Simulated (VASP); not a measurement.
**From VASP inputs to the unnamed code: NaCuO2 (strained database structure)**

INCAR

```
NBANDS = 23
LREAL = .FALSE.
ISIF = 2
LASPH = .TRUE.
NELM = 120
LCHARG = .FALSE.
ISMEAR = -1
ENCUT = 520
IBRION = -1
NSW = 0
EDIFF = 1E-7
LWAVE = .FALSE.
GGA = PE
PREC = Accurate
SIGMA = 0.02
```

KPOINTS

```
KPOINTS created by Atomic Simulation Environment
0
Gamma
10 10 6
0 0 0
```

KPOINTS_OPT

```
special points
11
Reciprocal
0.0000000000 0.0000000000 0.0000000000 1
-0.3117822098 0.3117822098 0.0000000000 1
-0.6882177902 -0.3117822098 0.0000000000 1
-0.5000000000 -0.5000000000 0.0000000000 1
-0.5000000000 -0.5000000000 0.5000000000 1
-0.7214587972 -0.2785412028 0.5000000000 1
-0.2785412028 0.2785412028 0.5000000000 1
0.0000000000 0.0000000000 0.5000000000 1
-0.5000000000 0.0000000000 0.5000000000 1
-0.1671247217 0.1671247217 0.5000000000 1
-0.1380210000 0.1354170000 -0.5000000000 1
```

POSCAR

```
Na Cu O
 1.0000000000000000
     3.1948694545000000   -1.3646002886999999   -0.0073391927000000
     3.1948694545000000    1.3646002886999999   -0.0073391927000000
    -3.0975833839000000    0.0000000000000000    5.4681303665999996
 Na  Cu  O
   1   1   2
Cartesian
 -1.5487916919500002  0.0000000000000000  2.7340651832999998
 -0.0000000000000000 -0.0000000000000000  0.0000000000000000
  2.9581646793868792 -0.0000000000000000  1.1987795866168709
  0.3339908457131201 -0.0000000000000000  4.2546723945831300
```

VASP ran with the recommended PBE PAW datasets (30 valence electrons in the cell).

Problem. Write an unnamed-code input for this cell and level of theory.

Solution. 

```yaml
crystal:
  lattice:
    - [3.1948694545, -1.3646002887, -0.0073391927]
    - [3.1948694545, 1.3646002887, -0.0073391927]
    - [-3.0975833839, 0.0, 5.4681303666]
  atoms:
    - { symbol: Na, position: [0.0, 0.0, 0.5] }
    - { symbol: Cu, position: [0.0, 0.0, 0.0] }
    - { symbol: O, position: [0.5699744622, 0.5699744622, 0.2207602618] }
    - { symbol: O, position: [0.4300255378, 0.4300255378, 0.7792397382] }
kpoints:
  mp_grid: { grid: [10, 10, 6] }
  band_path:
    path:
      - [0.0, 0.0, 0.0]
      - [-0.3117822098, 0.3117822098, 0.0]
      - [-0.6882177902, -0.3117822098, 0.0]
      - [-0.5, -0.5, 0.0]
      - [-0.5, -0.5, 0.5]
      - [-0.7214587972, -0.2785412028, 0.5]
      - [-0.2785412028, 0.2785412028, 0.5]
      - [0.0, 0.0, 0.5]
      - [-0.5, 0.0, 0.5]
      - [-0.1671247217, 0.1671247217, 0.5]
      - [-0.138021, 0.135417, -0.5]
    npoints: 1
hamiltonian:
  xc: pbe
scf:
  occupations: { method: fermi_dirac, width: 0.02 }
  n_extra_bands: 5
output:
  forces: true
  stress: true
  eigenvalues: true
```

Other inputs would serve too.

```tsv
	VASP	unnamed code
gap between bands v and c	0.42 eV	0.45 eV
least direct gap	0.84 eV	0.87 eV
pressure	2.7 GPa	1.9 GPa
largest force	0.48 eV/Å	0.36 eV/Å
```

Datasets and cutoffs are each program's own. VASP's cell holds 30 valence electrons and the unnamed code's 40. The unnamed code's stress includes a Pulay correction; VASP's doesn't.

The PBE single point behind this (4 atoms in its input) needed 3.3 min of wall time on one MPI rank of Intel Xeon Platinum 8488C. The command was `mpirun -np 1 vasp_std`. The host was shared with other jobs.
